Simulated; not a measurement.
Computed properties of Sr3Zr2O7 (I4/mmm)

All numbers come from a plane-wave code. No magnetic order and no zero-point or thermal motion.

Structure: a 12-atom cell of Sr3Zr2O7 (I4/mmm) from a materials database, at its r2SCAN minimum. Space group I4/mmm (No. 139), tetragonal; conventional cell a = 4.138 Å, c = 20.957 Å, 14.95 Å³ an atom. Around Sr lie 12 O at 2.92–2.93 Å; around Sr lie 9 O at 2.40–2.94 Å; around Zr lie 6 O at 2.07–2.10 Å; around O lie 2 Zr at 2.07 Å and 4 Sr at 2.77–2.92 Å; around O lie 1 Zr at 2.08 Å and 5 Sr at 2.40–2.94 Å; around O lie 2 Zr at 2.10 Å and 4 Sr at 2.93 Å.

Relaxed lattice by functional, symmetry kept:

| functional | k mesh | a (Å) | c (Å) | volume (Å³/atom) |
| --- | --- | --- | --- | --- |
| PBE | 8×8×8 | 4.166 | 21.060 | 15.23 |
| r2SCAN | 8×8×8 | 4.138 | 20.957 | 14.95 |
| PBEsol | 8×8×8 | 4.122 | 20.810 | 14.73 |

Band edges at fixed r2SCAN geometry:
```json
{"level": "PBE", "k mesh": "8×8×8", "gap (eV)": "3.26", "kind": "indirect", "edges": "X → Γ", "least direct gap (eV)": "3.44"}
{"level": "PBE+SOC", "k mesh": "8×8×8", "gap (eV)": "3.26", "kind": "indirect", "edges": "X → Γ", "least direct gap (eV)": "3.43"}
{"level": "r2SCAN", "k mesh": "8×8×8", "gap (eV)": "3.79", "kind": "indirect", "edges": "X → Γ", "least direct gap (eV)": "3.98"}
{"level": "HSE06", "k mesh": "6×6×6", "gap (eV)": "4.75", "kind": "indirect", "edges": "X → Γ", "least direct gap (eV)": "5.03"}
{"level": "PBE0", "k mesh": "6×6×6", "gap (eV)": "5.50", "kind": "indirect", "edges": "X → Γ", "least direct gap (eV)": "5.78"}
```
PBE: smearing of 0.02 eV; the others have fixed occupations.
Wave cutoffs: 420 eV, 500 eV (r2SCAN).

With HSE06 the valence top lies at X and the conduction bottom at Γ, 4.75 eV higher; the smallest vertical gap, at Γ, is 5.03 eV. Spin-orbit coupling changes the PBE gap by -0.001 eV, to 3.26 eV.

r2SCAN covers 36 % of the step from PBE to HSE06. For gaps to 0.1 eV, spin-orbit coupling (up to 0.013 eV on PBE's least or direct gap) can be left out. Among these functionals the gap stays indirect.

On the PBEsol cell (a = 4.122 Å, c = 20.810 Å), with PBEsol: One optical level at Γ is imaginary (61i cm⁻¹, printed negative): the cell isn't a minimum and would distort. The clamped-ion dielectric constant comes out as 4.37 along x and y, 4.43 along z. Born charges, averaged over directions: Sr +2.49 to +2.56, Zr +5.77, O -2.80 to -2.55 e. The program notes that the ground state's band table doesn't vouch for all the bands that the response reads.

Only the levels marked +SOC include spin-orbit coupling.

Time and hardware: 9 timed runs behind this needed 9.3 s to 5.4 min of wall time each (median 25 s), on one NVIDIA H100 GPU, with 2 threads of AMD EPYC 7R13 (Zen 3). For example: PBE band structure, 9.3 s; r2SCAN single point, 11 s; PBEsol relaxation, 25 s; r2SCAN relaxation, 29 s; PBE0 single point, 4.2 min; HSE06 single point, 5.4 min. The times give a sense of scale, and aren't a controlled comparison. The hosts were shared with other jobs. The program was a development build.
